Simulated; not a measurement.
The system is YN.

```xyz
2
Lattice="0.0000 2.6480 2.6480 2.6480 0.0000 2.6480 2.6480 2.6480 0.0000" Properties=species:S:1:pos:R:3 pbc="T T T"
Y     0.0000    0.0000    0.0000
N     1.3240    1.3240    1.3240
```

The cell comes from a database or a generator and needn't be the stable form of this composition.

Base run:

- Program: an electronic-structure code
- Functional: HSE06
- Potentials or basis: all-electron PAW datasets made for the crystal
- Cutoff: 310 eV
- Density cutoff: 1240 eV
- k mesh: 6 × 6 × 6
- Occupations: fermi-dirac, width 0.05 eV
- Spin: no spin polarisation

Its results: band gap on the k mesh 3.02 eV, indirect (least direct gap 3.27 eV).

Problem. The run is repeated on the same cell with these changes: functional from HSE06 to PBE0. What comes out?

Solution. Band gap on the k mesh 3.70 eV, indirect (least direct gap 3.99 eV).

A k mesh can miss the band edges.

Not every run made on this cell is shown here.

Wall times with 2 atoms in the input: PBE0 single point, 3.3 min; HSE06 single point, 3.6 min. They ran on one thread of Arm Neoverse V1. This isn't a like-for-like benchmark. The hosts were shared with other jobs. The program was a development build.
